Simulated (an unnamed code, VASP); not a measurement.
Given: the input of a run of the unnamed code on CuO (Tenorite).

input.yaml

```yaml
crystal:
  lattice:
    - [2.3755041962, -1.7359473225, 0.0]
    - [2.3755041962, 1.7359473225, 0.0]
    - [-0.8718787375, 0.0, 5.1260155593]
  atoms:
    - { symbol: Cu, position: [0.4968, 0.0032, 0.5] }
    - { symbol: Cu, position: [0.0032, 0.4968, 0.0] }
    - { symbol: O, position: [0.4056, 0.5714, 0.7537] }
    - { symbol: O, position: [0.5714, 0.4056, 0.2537] }
hamiltonian:
  xc: pbesol
  pseudopotentials: { kind: paw }
kpoints:
  mp_grid: { grid: [10, 10, 5] }
scf:
  occupations: { method: fermi_dirac, width: 0.05 }
output:
  forces: true
  stress: true
  eigenvalues: true
```

Potentials or basis: unnamed-code PAW.

The run is started by

```bash
$ dft run input.yaml --threads 1 --pin off --max-ram 3584MiB --backend cpu --events-out ev --progress --plain --runs-dir out
```

Task: Set up the same calculation for VASP 6.6.1. Potentials there: VASP PAW PBE potentials, release 64 (Cu, O).

Result: As run (the cutoff follows the program's own potentials):

INCAR

```
SYSTEM = CuO
ALGO     = Normal         ! electronic algorithm
EDIFF    = 1E-7           ! SCF threshold, eV
ENCUT    = 520            ! plane-wave cutoff, eV
GGA      = PS             ! functional
ISIF     = 2              ! what is computed and relaxed
ISMEAR   = -1             ! smearing method
LASPH    = .TRUE.         ! aspherical terms in the spheres
LCHARG   = .FALSE.        ! write CHGCAR
LREAL    = .FALSE.        ! projectors in reciprocal space
LWAVE    = .FALSE.        ! write WAVECAR
NBANDS   = 25             ! bands
NELM     = 100            ! most SCF steps
PREC     = Accurate       ! precision mode
SIGMA    = 0.05           ! smearing width, eV
```

The input KPOINTS:

```
k-points
0
G
  10 10 5
  0 0 0
```

POSCAR

```
CuO
1.0
    2.3755041962     -1.7359473225      0.0000000000
    2.3755041962      1.7359473225      0.0000000000
   -0.8718787375      0.0000000000      5.1260155593
Cu O
2 2
Direct
    0.4968000000      0.0032000000      0.5000000000
    0.0032000000      0.4968000000      0.0000000000
    0.4056000000      0.5714000000      0.7537000000
    0.5714000000      0.4056000000      0.2537000000
```

Potentials or basis: VASP PAW PBE potentials, release 64 (Cu, O).

Launch:

```console
$ cat potpaw_PBE.64/Cu/POTCAR potpaw_PBE.64/O/POTCAR > POTCAR
$ mpirun -np 1 vasp_std > vasp.out
```

Both were run:

|  | VASP | unnamed code | unnamed code less VASP |
| --- | --- | --- | --- |
| gap on the k mesh at the Fermi level (eV) | none | none | - |
| pressure (GPa) | -8.3 | -8.9 | -0.57 |
| largest component of the traceless stress (GPa) | 3.29 | 3.62 | +0.327 |
| rms of the force components (eV/Å) | 0.396 | 0.392 | -0.0033 |

Atom by atom the forces differ by 0.020 eV/Å (rms over components). A gap of «none» marks a metal or a gap that the smearing closes. The functional is the same, so the differences come from potentials, cutoffs and numerics. The two sets of potentials don't hold the same shells in valence.

Caveats: the run has no spin polarisation; semilocal functionals often make such compounds metallic where correlation or magnetic order opens a gap, which also shifts bond lengths; the PAW data sets were made with another functional, which shifts forces and pressure a little (VASP); the pressure holds a Pulay correction of +0.7 GPa for the finite cutoff (unnamed code); the PAW data sets come from PBE, with cores solved anew for the run's functional, which leaves a small shift of forces and pressure (unnamed code).

Run times:

|  | unnamed code | VASP |
| --- | --- | --- |
| wall time | 10 s | not given |
| run on | 1 thread | 1 core |
| processor | Intel Xeon at 2.3 GHz | Intel Xeon 6975P-C (Granite Rapids) |
| launch command | `dft run input.yaml --threads 1 --pin off --max-ram 3584MiB --backend cpu --events-out ev --progress --plain --runs-dir out` | `mpirun -np 1 vasp_std > vasp.out` |

Each time is that of a single run on a shared host, so it is rough. A run may also have computed things that aren't shown. The unnamed code was a development build.
